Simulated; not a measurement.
**LaPb3: settings compared**

Run with:

```bash
dft run input.yaml --threads 1 --pin off --max-ram 2560MiB --backend cpu --events-out ev --progress --plain --runs-dir out
```

Input:

```yaml
crystal:
  lattice:
    - [4.87369535, 0.0, 0.0]
    - [0.0, 4.87369535, 0.0]
    - [0.0, 0.0, 4.87369535]
  atoms:
    - { symbol: Pb, position: [0.0, 0.5, 0.5] }
    - { symbol: Pb, position: [0.5, 0.0, 0.5] }
    - { symbol: Pb, position: [0.5, 0.5, 0.0] }
    - { symbol: La, position: [0.0, 0.0, 0.0] }
  symmetry: { tolerance: 0.0003 }
kpoints:
  mp_grid: { grid: [4, 4, 4], shift: [0, 0, 0] }
magnetization:
  spin_polarized: false
scf:
  occupations: { method: fermi_dirac, width: 0.0232 }
hamiltonian:
  pseudopotentials: { kind: paw }
  xc: r2scan
basis:
  ecutwfc: 500
output:
  forces: true
  stress: true
  eigenvalues: true
  write_density: true
  write_potential: true
  elf: true
  volumetric_format: npy
```

Origin of the cell: a database entry, scaled a little.

Output of this run (shortened):

```
SCF iter   1: F=—  HF=-42029.223917 eV  Δρ=9.76e-3  dr2=2.41e-1  dr2_τ=1.47e-2
SCF iter   2: F=—  HF=-42029.272201 eV  Δρ=4.95e-3  dr2=8.21e-2  dr2_τ=1.21e-3  defer=4
SCF iter   3: F=—  HF=-42029.255976 eV  Δρ=1.16e-3  dr2=1.43e-3  dr2_τ=1.62e-4  defer=4
SCF iter   4: F=—  HF=-42029.256297 eV  Δρ=4.58e-4  dr2=4.94e-4  dr2_τ=1.07e-5  defer=4
SCF iter   5: F=—  HF=-42029.256325 eV  Δρ=1.90e-4  dr2=7.00e-5  dr2_τ=5.99e-7  defer=4
SCF iter   6: F=—  HF=-42029.256386 eV  Δρ=7.15e-5  dr2=1.57e-5  dr2_τ=1.86e-7  defer=4
SCF iter   7: F=—  HF=-42029.256384 eV  Δρ=2.64e-5  dr2=1.94e-6  dr2_τ=7.00e-9  defer=4
SCF iter   8: F=—  HF=-42029.256384 eV  Δρ=7.78e-6  dr2=1.66e-7  dr2_τ=7.70e-10  defer=4
SCF iter   9: F=-42029.256384 eV  HF=-42029.256384 eV  Δρ=6.49e-7  dr2=4.15e-10  dr2_τ=2.50e-11
SCF 1 converged in 9 iterations: F = -42029.256384 eV  dr2 = 4.15e-10
SCF converged after 9 iterations
Free energy (F): -42029.256384 eV
Harris-Foulkes:  -42029.256384 eV  (|F-HF|=2.11e-10)
Internal energy: -42029.247199 eV  (E = F + TS)
E sigma→0 (E₀):  -42029.251792 eV
Entropy (-TS):   -0.009185 eV (-2.296 meV/atom)
Fermi energy:    12.557317 eV
--- Per-component energies (eV) ---
  E_band       = -110.089522
  E_kinetic    = 1064.654909
  E_local      = -3263.132783  (includes V_loc(G=0)·N_el)
  E_nonlocal   = 1146.121684
  E_hartree    = 1301.850995
  E_xc         = -756.657417
  E_vxc        = -596.556944  (∫ρ·V_xc dr)
  E_paw        = -36746.132102  (= ΣΔE_a)
  E_vpaw       = -1105.304204  (= ΣTr[D̂ρ^β])
  E_aug_tail   = 0.000057  (compensation charges beyond the density's cutoff)
  E_vtau       = 40.426294  (kinetic-family band-sum trace: ∫τ·v_τ [+ j·A + Jᵃ·Aᵃ] dr)
  E_ewald      = -4778.917563
  E_core_change = 2.965020  (= ΣΔE_core)
  E_smearing   = -0.009185  (= −TS)
  Σ components = -42029.256384   (vs F -42029.256384, Δ=0.00e0)
--- Forces (eV/Å), atoms counted from 1 ---
  atom   1  Pb     0.000000     0.000000     0.000000
  atom   2  Pb     0.000000    -0.000000    -0.000000
  atom   3  Pb     0.000000     0.000000     0.000000
  atom   4  La    -0.000000     0.000000     0.000000
  max |Σ_I F_I| component: 0.0 eV/Å
--- Stress (GPa, compression-positive) ---
        3.210072       0.000000       0.000000
       -0.000000       3.210072       0.000000
        0.000000       0.000000       3.210072
  P = ⅓ Tr σ = 3.2101 GPa (32.101 kbar)
```

The same input was run again with these changes:

1. `hamiltonian.xc` r2scan → rpbe
2. `scf.occupations.width` 0.0232 → 0.3
3. `hamiltonian.dispersion` default → d4; `hamiltonian.xc` r2scan → cam_b3lyp
4. `basis.ecutwfc` 500 → "550 eV"; `scf.convergence.dr2_threshold` default → 1.0e-08; `scf.algorithm` default → density_mixing

```json
{"run": "base", "end": "converged", "SCF iterations": "9", "P (GPa)": "3.21", "max force component (eV/Å)": "0.000", "moment (μB)": "–", "ΔE(σ→0) (meV/atom)": "0"}
{"run": "1", "end": "converged", "SCF iterations": "7", "P (GPa)": "5.80", "max force component (eV/Å)": "0.000", "moment (μB)": "–", "ΔE(σ→0) (meV/atom)": "–"}
{"run": "2", "end": "converged", "SCF iterations": "9", "P (GPa)": "3.16", "max force component (eV/Å)": "0.000", "moment (μB)": "–", "ΔE(σ→0) (meV/atom)": "-11.41"}
{"run": "3", "end": "cut by time", "SCF iterations": "47", "P (GPa)": "–", "max force component (eV/Å)": "–", "moment (μB)": "–", "ΔE(σ→0) (meV/atom)": "–"}
{"run": "4", "end": "converged", "SCF iterations": "9", "P (GPa)": "3.21", "max force component (eV/Å)": "0.000", "moment (μB)": "–", "ΔE(σ→0) (meV/atom)": "-0.21"}
```

Energies are compared only where functional, datasets, charge and starting cell are the same.

Not properties of the system: run 2 (too coarse or loose: `scf.occupations.width` = 0.3).

Caveats of the base run: no moments, though an odd count or open d shells may carry them; no spin-orbit coupling, though heavy elements are present; the k mesh is coarse if the cell is a metal.

Run 1: forces of this functional can be a tenth off on datasets made under PBE.
Run 2: wide smearing.

Time of the base run: 9.9 s on 1 thread of Arm Neoverse V1 (shared host), peak memory 0.57 GiB, from the program's own first density.
